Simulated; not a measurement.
# Ga (I4/mmm): further runs, part 2 of 2

Earlier steps stand in the parts before.

## Step 6: Relaxation of cell and atoms, PBEsol, target pressure 20 GPa, at which the enthalpy is minimised

input.yaml

```yaml
crystal:
  lattice:
    - [-1.3843987196, 1.3843987196, 2.3112238365]
    - [1.3843987196, -1.3843987196, 2.3112238365]
    - [1.3843987196, 1.3843987196, -2.3112238365]
  atoms:
    - { symbol: Ga, position: [0.0, 0.0, 0.0] }
hamiltonian:
  xc: pbesol
  pseudopotentials: { kind: paw }
kpoints:
  mp_grid: { grid: [13, 13, 13] }
scf:
  occupations: { method: fermi_dirac, width: 0.05 }
output:
  forces: true
  stress: true
  eigenvalues: true
relax:
  f_tol: 0.01
  max_steps: 40
  cell: { stress_tol: 0.05, p_target: 20.0 }
```

Potentials or basis: built-in PAW.

Started as:

```console
> dft run input.yaml --threads 2 --pin off --max-ram 5632MiB --backend cpu --events-out ev --progress --plain --runs-dir out
```

The program printed:

```text
Warning: RAYON_NUM_THREADS=2 ignored (pool sized by the plan → 2); use --threads N
Engine: dft, x86_64-unknown-linux-gnu
Pseudopotentials: kind: paw
Pseudopotential: Ga, paw, valence charge 13, recommended cutoff 420 eV (normal), Ga.paw
Functional definition: PBEsol
  exchange = pbesol_x
  correlation = pbesol_c
Crystal: 1 atoms, lattice volume = 17.718 Å³
Basis set: ecut = 420 eV, 331 PW (Γ), exchange–correlation on 48×48×48 points (8 copies of the dense FFT grid, shifted against one another)
Bands: 11, of which v1, the nominal top of the filled ones, is band 7 counted from 1 (6 counted from 0)
Symmetry: 16 space group operations
Space group: I4/mmm (ITA 139), of the structure as read, at distance tolerance 2.6e-5 Å
k-points: 196 of 2197
Non-local potential: Ga, projectors of the file, l = 0: 2, l = 1: 2, l = 2: 3, l = 3: 1
PAW form: soft (Blöchl's): semilocal exchange-correlation on the pseudo side does not see the compensation charge
PAW frozen core: Ga, regenerated for the run's functional, and the local potential with it (the file was generated under x = pbe(κ = 0.804, μ = 0.2195149727645171), c = pbe(β = 0.06672455060314922))
PAW one-centre angular grid: Ga, 590 points (default); XC on 64 Gauss nodes
Initial density: superposition of atomic densities (neutral atoms: chi_scale 0, normalization atom), corrected by the library's trained network
Initial wavefunctions: pseudopotential atomic-orbital guess
Functional: x = pbesol(κ = 0.804, μ = 0.12345679012345678), c = pbesol(β = 0.046)
SCF iter   1: F=—  HF=-3743.188117 eV  |F-HF|=—  |Δ(HF+E_count)|=         —  Δρ=1.73e-3  dr2=4.23e-4  ethr=1.77e-3  ⟨swp⟩=5.2  Hψ=12841  notcnv=0
preconditioner: auto → none  [metal: Δε(μ)=0.060 eV  Ē_g=21.924 eV  σ=0.050 eV  W_gap=0.29  n_scr=0 (ndim 8)  ℏωp=31.8 eV  f_vac=0.000  D(μ)=0.33/eV (n_scr^D=0)]
SCF iter   2: F=—  HF=-3743.187550 eV  |F-HF|=—  |Δ(HF+E_count)|=   5.68e-4  Δρ=4.67e-4  dr2=2.73e-5  ethr=3.26e-6  ⟨swp⟩=2.0  Hψ=5159  notcnv=0  defer=7
SCF iter   3: F=—  HF=-3743.187555 eV  |F-HF|=—  |Δ(HF+E_count)|=   5.12e-6  Δρ=2.23e-4  dr2=5.75e-6  ethr=2.10e-7  ⟨swp⟩=1.0  Hψ=2079  notcnv=0  defer=7
iter 4 did not close the SCF: its close was put off for the readings that it lacked (scf_convergence_deferred on its scf_iter line)
SCF iter   4: F=-3743.187558 eV  HF=-3743.187558 eV  |F-HF|=3.03e-8  |Δ(HF+E_count)|=   2.94e-6  Δρ=1.45e-5  dr2=2.86e-8  ethr=4.42e-8  ⟨swp⟩=2.0  Hψ=2345  notcnv=0  defer=7
iter 5 did not close the SCF: its close was put off for the readings that it lacked (scf_convergence_deferred on its scf_iter line)
SCF iter   5: F=-3743.187558 eV  HF=-3743.187558 eV  |F-HF|=1.68e-8  |Δ(HF+E_count)|=   2.68e-9  Δρ=9.95e-6  dr2=8.98e-9  ethr=2.20e-10  ⟨swp⟩=2.0  Hψ=3351  notcnv=0  defer=7
SCF iter   6: F=-3743.187558 eV  HF=-3743.187558 eV  |F-HF|=2.02e-9  |Δ(HF+E_count)|=   5.75e-9  Δρ=3.45e-6  dr2=1.10e-9  ethr=6.90e-11  ⟨swp⟩=2.9  Hψ=7829  notcnv=0
SCF 1 converged in 6 iterations: F = -3743.187558 eV  dr2 = 1.10e-9
relax step   1: F+E_penalty+E_count = -3743.18755763 eV  Δ(F+E_penalty+E_count) = +0.000e0 eV  max|allowed force component| = 0.000e0 eV/Å  Δτ_max = 0.0000 Å  P = -0.317 GPa  Ω = 17.718 Å³  (6 SCF iters, dr2 threshold 1.00e-7 eV, accepted)
[... 62 lines left out ...]
SCF converged after 6 iterations
Free energy (F): -3743.024451 eV
Harris-Foulkes:  -3743.024451 eV  (|F-HF|=1.82e-12)
Internal energy: -3743.023298 eV  (E = F + TS)
E sigma→0 (E₀):  -3743.023874 eV
Entropy (-TS):   -0.001153 eV (-1.153 meV/atom)
Fermi energy:    13.800354 eV
--- Per-component energies (eV) ---
  E_band       = 11.392937
  E_kinetic    = 118.241203
  E_local      = -1585.546580  (includes V_loc(G=0)·N_el)
  E_nonlocal   = 423.807870
  E_hartree    = 760.681875
  E_xc         = -70.732322
  E_vxc        = -60.833442  (∫ρ·V_xc dr)
  E_paw        = -1946.252633  (= ΣΔE_a)
  E_vpaw       = -405.639736  (= ΣTr[D̂ρ^β])
  E_aug_tail   = -0.000130  (compensation charges beyond the density's cutoff)
  E_ewald      = -1444.085558
  E_core_change = 0.862978  (= ΣΔE_core)
  E_smearing   = -0.001153  (= −TS)
  E_closure    = 0.000000  (closes the sum)
  Σ components = -3743.024451   (vs F -3743.024451, Δ=0.00e0)
--- Forces (eV/Å), atoms counted from 1 ---
  atom   1  Ga     0.00000000     0.00000000     0.00000000
  max |Σ_I F_I| component: 4.93e-32 eV/Å
--- Stress (GPa, compression-positive) ---
       19.984268      -0.000000      -0.000000
       -0.000000      19.984268      -0.000000
       -0.000000       0.000000      19.956854
  P = ⅓ Tr σ = 19.9751 GPa (199.751 kbar)
--- Band table (eV; the first three rows and the last of 196) ---
  k-point 0: bands = ["-1.6754", "-1.4397", "-1.4397", "-1.4159", "-1.1784", "0.3356", "29.1984", "29.1984", "29.4205", "31.3208", "31.9374"]
  k-point 1: bands = ["-1.6388", "-1.4621", "-1.4250", "-1.4026", "-1.1988", "0.6033", "27.0903", "27.5813", "28.3567", "29.1206", "33.9431"]
  k-point 2: bands = ["-1.5344", "-1.5245", "-1.3853", "-1.3827", "-1.2525", "1.4222", "24.4261", "25.0687", "26.7238", "26.8981", "32.5106"]
  k-point 195: bands = ["-1.8920", "-1.7925", "-1.0952", "-1.0927", "-1.0706", "9.1064", "9.8924", "19.5251", "21.4971", "25.2860", "27.6832"]
--- Relaxed structure (6 steps of the walk, 6 accepted, 1 SCFs on fresh bases) ---
  F+E_penalty+E_count = -3743.02445074 eV   max|allowed force component| = 0.000e0 eV/Å   (the final SCF, on the basis selected at the relaxed cell)
  cell:  # Å, volume = 14.3929 Å³
    - [-1.3084174959495276, 1.3084174959495276, 2.101814601588494]
    - [1.3084174959495276, -1.3084174959495276, 2.101814601588494]
    - [1.3084174959495276, 1.3084174959495276, -2.101814601588494]
  atoms:
    - { symbol: Ga, position: [0.0, 0.0, 0.0] }
```

Run time: 21 s. Hardware: 2 threads of Intel Xeon at 2.50GHz (Skylake/Cascade Lake), shared host; peak memory 0.36 GiB.

What came out:

```
Free energy                                            : -3743.0245 eV
Relaxed volume                                         : 14.39 Å³/atom
Relaxed cell                                           : a = 2.800 Å, b = 2.800 Å, c = 2.800 Å, α = 124.29°, β = 124.29°, γ = 82.72°
Space group after relaxing (to 0.05 Å)                 : I4/mmm (No. 139)
Energy change on relaxing (the enthalpy is what falls) : +163.1 meV/atom
Ionic steps                                            : 7
Pressure after relaxing                                : 20.0 GPa
Band gap on the k mesh                                 : none (metal or under the smearing width)
```

The path:
```csv
step,energy change (eV),largest force (eV/Å),volume (Å³)
1,0.0000,0.0000,17.72
2,0.0631,0.0000,15.49
3,0.1989,0.0000,14.12
4,0.1583,0.0000,14.42
5,0.1619,0.0000,14.39
6,0.1621,0.0000,14.39
7,0.1631,0.0000,14.39
```

Final structure:
```yaml
crystal:
  lattice:
    - [-1.30842, 1.30842, 2.10181]
    - [1.30842, -1.30842, 2.10181]
    - [1.30842, 1.30842, -2.10181]
  atoms:
    - { symbol: Ga, position: [0.00000, 0.00000, 0.00000] }
```

Caveat: the volume moved by over 15 %; the plane-wave basis is chosen anew once the cell has moved, so the energies of steps on either side of that aren't comparable; the PAW data sets come from PBE, with cores solved anew for the run's functional, which leaves a small shift of forces and pressure.

## Step 7: Relaxation of cell and atoms, PBEsol, target pressure 30 GPa, at which the enthalpy is minimised

Edit input.yaml of step 6 so:

```diff
@@ -18,2 +18,6 @@
   eigenvalues: true
+  write_density: true
+  write_potential: true
+  elf: true
+  volumetric_format: npy
 relax:
@@ -21,2 +25,2 @@
   max_steps: 40
-  cell: { stress_tol: 0.05, p_target: 20.0 }
+  cell: { stress_tol: 0.05, p_target: 30.0 }
```

Started as:

```console
> dft run input.yaml --threads 2 --pin off --max-ram 5632MiB --backend cpu --events-out ev --progress --plain --runs-dir out
```

Wall time 26 s (2 threads of Intel Xeon at 2.50GHz (Skylake/Cascade Lake), shared host); peak memory 0.37 GiB.

Results (log left out):

| Item | Value |
| --- | --- |
| Free energy | -3742.8969 eV |
| Relaxed volume | 13.57 Å³/atom |
| Relaxed cell | a = 2.744 Å, b = 2.744 Å, c = 2.744 Å, α = 124.18°, β = 124.18°, γ = 82.90° |
| Space group after relaxing (to 0.05 Å) | I4/mmm (No. 139) |
| Energy change on relaxing (the enthalpy is what falls) | +290.7 meV/atom |
| Ionic steps | 7 |
| Pressure after relaxing | 30.0 GPa |
| Band gap on the k mesh | none (metal or under the smearing width) |

Step by step:
```
step  energy change (eV)  largest force (eV/Å)  volume (Å³)
   1              0.0000                0.0000        17.72
   2              0.0696                0.0000        15.40
   3              0.2712                0.0000        13.68
   4              0.3023                0.0000        13.50
   5              0.2885                0.0000        13.57
   6              0.2896                0.0000        13.57
   7              0.2907                0.0000        13.57
```

Final structure:
```
Ga
1.0
    -1.28421    1.28421    2.05644
     1.28421   -1.28421    2.05644
     1.28421    1.28421   -2.05644
Ga
1
Direct
  0.00000 0.00000 0.00000
```

Levels at points of the mesh, in eV from the Fermi level:
| k point | band 3 | band 4 | band 5 | band 6 | band 7 | band 8 | band 9 | band 10 |
| --- | --- | --- | --- | --- | --- | --- | --- | --- |
| (0.00, 0.00, 0.00) | -15.41 | -15.37 | -15.11 | -14.10 | 16.14 | 16.14 | 16.44 | 17.79 |

Caveat: the volume moved by over 15 %; the plane-wave basis is chosen anew once the cell has moved, so the energies of steps on either side of that aren't comparable; the PAW data sets come from PBE, with cores solved anew for the run's functional, which leaves a small shift of forces and pressure.

## Step 8: The runs side by side

| cell | target pressure (GPa) | gap on the mesh (eV) | pressure (GPa) |
| --- | --- | --- | --- |
| relaxed | 0 | none | 0.0 |
| relaxed to 2 GPa | 2 | none | 2.0 |
| relaxed to 5 GPa | 5 | none | 5.0 |
| relaxed to 10 GPa | 10 | none | 10.0 |
| relaxed to 20 GPa | 20 | none | 20.0 |
| relaxed to 30 GPa | 30 | none | 30.0 |

Alike in all rows: task relaxation of cell and atoms; level PBEsol; potentials or basis built-in PAW; no spin polarisation; k mesh 13 × 13 × 13; cutoff (eV) 420; smearing fermi-dirac 0.05 eV.

Caveats: the plane-wave basis is chosen anew once the cell has moved, so the energies of steps on either side of that aren't comparable; the PAW data sets come from PBE, with cores solved anew for the run's functional, which leaves a small shift of forces and pressure; the volume moved by over 15 % (some runs).

Total energies depend on the potentials used, so only differences within one code and one set of settings carry meaning.
